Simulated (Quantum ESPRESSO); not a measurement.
Crystal: ZrPbO3.

```
Pb Zr O
1.0
     4.20893    0.00000    0.00000
     0.00000    4.20893    0.00000
     0.00000    0.00000    4.20893
Pb Zr O
1 1 3
Direct
  0.50000 0.50000 0.50000
  0.00000 0.00000 0.00000
  0.00000 0.50000 0.00000
  0.00000 0.00000 0.50000
  0.50000 0.00000 0.00000
```

The cell is a database's computed one.

| Item | Value |
| --- | --- |
| Program | Quantum ESPRESSO 7.5 |
| Task | phonons |
| Functional | LDA |
| Potentials or basis | PseudoDojo 0.4.1 SR LDA standard |
| Cutoff | 1143 eV |
| Density cutoff | 4572 eV |
| k mesh | 2 × 2 × 2, shifted |
| Occupations | fermi-dirac, width 0.05 eV |
| Spin | no spin polarisation |
| Form of the LDA correlation | PW92 |
| Mixing beta | 0.5 |
| Most SCF iterations | 120 |
| SCF threshold | 1e-09 Ry |

The cell and the atoms were relaxed first, to 13.87 Å³/atom (a = 4.109 Å, b = 4.109 Å, c = 4.109 Å, α = 90.00°, β = 90.00°, γ = 90.00°), and the response was taken there.

The first run showed a gap, so the response started from a second, tighter run with fixed occupations.

Problem. Where do the zone-centre optical modes lie?

Solution. T1u at 110i cm⁻¹ (IR); T2u at 176 cm⁻¹ (silent); T1u at 292 cm⁻¹ (IR); T1u at 580 cm⁻¹ (IR). Polar modes are given without the macroscopic field (transverse values). Imaginary frequencies mark an instability of this cell.

Optical modes at Γ, degenerate ones joined, polar ones without the macroscopic field:
```csv
cm⁻¹,components,symmetry,active in,"IR intensity, summed ((D/Å)²/amu)"
110i,3,T1u,IR,45.93
176,3,T2u,silent,0.00
292,3,T1u,IR,97.32
580,3,T1u,IR,37.09
```

Caveat: the k mesh is coarse (spacing up to 0.75 Å⁻¹), so the values aren't converged; some modes are imaginary.

Run time: the LDA phonon run behind this took 2.4 min of wall time on one thread of Arm Neoverse V2. The host was shared, so the time is rough.
